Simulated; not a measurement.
**Mn3Si: the effect of functional**

The system is Mn3Si.

```xyz
4
Lattice="0.0000 2.8799 2.8799 2.8799 0.0000 2.8799 2.8799 2.8799 0.0000" Properties=species:S:1:pos:R:3 pbc="T T T"
Mn    4.3199    4.3199    4.3199
Mn    1.4400    1.4400    1.4400
Mn    2.8799    2.8799    2.8799
Si    0.0000    0.0000    0.0000
```

The cell isn't the ideal one: volume scaled by 1.02.

Alike in all runs:

```yaml
Program: an electronic-structure code
Task: single point
Potentials_or_basis: all-electron LAPW, scalar-relativistic
Cutoff: 278 eV (chosen from the basis error)
Basis_error_allowed: 0.002 eV/atom
k_mesh: 8 × 8 × 8
Occupations: fermi-dirac, width 0.05 eV
Spin: collinear spin, ferromagnetic start
Starting_moments: "[4.0, 4.0, 4.0, 0.0] μB"
```

| functional | pressure (GPa) | moment (μB) |
| --- | --- | --- |
| LDA | ? | ? |
| PBEsol | -18.9 | 1.01 |
| r2SCAN | -6.8 | 1.00 |

**Question.** What does the run with functional LDA give?

**Answer.** Pressure -25.9 GPa; moment 1.03 μB.

Caveats: the starting moments weren't kept.

Runs at the PBE level aren't shown here.

Wall time of the runs with 4 atoms in the input: LDA single point, 18 s; PBEsol single point, 19 s; r2SCAN single point, 4 min. They ran on 4 threads of Arm Neoverse V1. Each time covers all that its run computed. The hosts were shared with other jobs. The program was a development build.
